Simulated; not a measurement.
AlAs:

```
CELL_PARAMETERS angstrom
0.00000 2.83040 2.83040
2.83040 0.00000 2.83040
2.83040 2.83040 0.00000
ATOMIC_POSITIONS crystal
As 0.75000 0.75000 0.75000
Al 0.00000 0.00000 0.00000
```

```yaml
Program: an electronic-structure code
Task: relaxation of cell and atoms
Functional: RPBE
Dispersion: D3(BJ)
Potentials_or_basis: built-in PAW
Cutoff: "420 eV (not typed: the program's choice for these potentials)"
k_mesh: 8 × 8 × 8
Occupations: fermi-dirac, width 0.05 eV
Spin: no spin polarisation
```

At the start: volume 22.67 Å³/atom.

How do energy, volume and symmetry change on relaxing?

It ends after 5 steps and the volume is 20.82 Å³/atom (-8.2 %); space group F-43m (No. 216, to 0.05 Å).

Step by step:
```csv
step,energy change (eV),largest force (eV/Å),volume (Å³)
1,0.0000,0.0000,45.35
2,-0.0744,0.0000,42.16
3,-0.0762,0.0000,41.57
4,-0.0762,0.0000,41.64
5,-0.0757,0.0000,41.64
```

Final structure:
```
As Al
1.0
     0.00000    2.75096    2.75096
     2.75096    0.00000    2.75096
     2.75096    2.75096    0.00000
As Al
1 1
Direct
  0.75000 0.75000 0.75000
  0.00000 0.00000 0.00000
```

Caveat: the plane-wave basis is chosen anew once the cell has moved, so the energies of steps on either side of that aren't comparable; the PAW data sets come from PBE, with cores solved anew for the run's functional, which leaves a small shift of forces and pressure.

Timing: the RPBE+D3(BJ) cell relaxation behind this (2 atoms in its input) took 17 s on 2 threads of Intel Xeon at 2.5 GHz (Skylake/Cascade Lake), with a peak memory of 0.34 GiB. Launch command: `dft run input.yaml --threads 2 --pin off --max-ram 5632MiB --backend cpu --events-out ev --progress --plain --runs-dir out`. The host was shared, and the program was a development build.
